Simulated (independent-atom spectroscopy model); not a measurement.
## Electron backscattering and penetration of Sn₂Rh₃S₂

Material: Sn₂Rh₃S₂, density 8.127 g/cm³ (from a DFT-relaxed cell). Monte Carlo simulation with 6000 electron tracks, free-atom Dirac elastic cross sections and the Joy-Luo stopping power; no straggling, secondaries or channelling.

Beam tilt 0° from the normal.

```
beam (keV)  backscatter coefficient  mean exit energy / beam energy  depth holding 99 % of tracks (nm)  median deposition depth (nm)  radius holding 90 % of exits (nm)
         7                     0.36                            0.72                                220                            65                                110
        10                     0.36                            0.72                                370                           110                                200
        25                     0.37                            0.72                               1700                           490                                920
```

Run: 1.1 s of CPU time on 1 thread of Intel(R) Xeon(R) Processor @ 2.60GHz (shared host), peak memory 0.87 GiB.
